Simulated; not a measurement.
Relaxed sheet of P, cell area A = 14.632 Å²:

```xyz
4
Lattice="3.2962 0.0000 0.0000 0.0000 4.4392 0.0000 0.0000 0.0000 30.3367" Properties=species:S:1:pos:R:3 pbc="T T F"
P     1.6481    4.0729   14.1068
P     0.0000    2.5858   14.1068
P     1.6481    0.3663   16.2299
P     0.0000    1.8533   16.2299
```

Computed with an electronic-structure code, DFT PBE+D3(BJ), scalar-relativistic, plane waves, PAW. Cutoff 420 eV; k points 10×8×1 on the computed 4-atom cell (Γ-centred); Gaussian smearing, width 0.02 eV; no spin polarisation. The sheet is isolated along c (Coulomb cut-off).

Under strain along x with y held, atoms relaxed, stress positive in compression; ΔE is the free energy at this smearing, of which the stress is the derivative:

| strain (%) | σxx (N/m) | σyy (N/m) | ΔE (meV/cell) | thickness (Å) |
| --- | --- | --- | --- | --- |
| -2 | 2.280 | 0.472 | 20.22 | 2.128 |
| +2 | -2.009 | -0.437 | 18.91 | 2.119 |

**Question.** Which in-plane elastic constants follow from the stresses?

**Answer.** Central differences over Δε = 0.04 give C11 = 107.2 N/m from the stress along the strain and C12 = 22.7 N/m from the stress across it.

**Question.** Do the energies agree?

**Answer.** The second difference [ΔE(−ε) + ΔE(+ε)]/(A·ε²) = (20.22 + 18.91) meV/(14.632 Å² × 0.0004) × 16.02 N/m per eV/Å² = 107.1 N/m should equal C11 = 107.2 N/m; they differ by 0.1 %, so the two routes agree. The stress in compression and in tension differ in size because of the third-order constants.

**Question.** The unstrained thickness between the outer atoms is 2.123 Å. How does it respond?

**Answer.** d ln t/dε = (2.119 − 2.128)/(2.123 × 0.04) = -0.11: the sheet thins as it is stretched, as its bonds turn towards the plane.

The sheet is a phosphorene layer, and x runs along its zigzag ridges. Strain in this direction has to change the lengths and angles of the covalent bonds within the ridges, which explains the large C11. The much smaller C12 shows that only a modest part of the load passes across the puckers. The larger stress in compression is the usual anharmonicity of covalent bonds, which stiffen when shortened and soften when stretched.

The thinning probably comes from the bonds that join the two atomic planes, which have no component along x. As a ridge is stretched it tends to narrow along y, and with the cell held in that direction the connecting bonds must span more of y and so lean over. The thickness response therefore belongs to the clamped sheet. If y were free to contract, these bonds would be pushed upright again, and the response could weaken or even change sign. Young's modulus and the in-plane Poisson ratio also require the stiffness along y, the armchair direction, where phosphorene is known to be much softer because its puckers can unfold.

Wall-clock times with 4 atoms in the input, where recorded: PBE+D3(BJ) cell relaxation (2 runs), 76 s to 1.7 min each; PBE+D3(BJ) relaxation (3 runs), 1.7 to 2.3 min each. They ran on one thread of various Intel Xeon processors. Launch command: `dft run input.yaml --threads 1 --pin off --max-ram 2560MiB --backend cpu --events-out ev --progress --plain --runs-dir out`. This isn't a like-for-like benchmark. The hosts were shared with other jobs. The program was a development build.
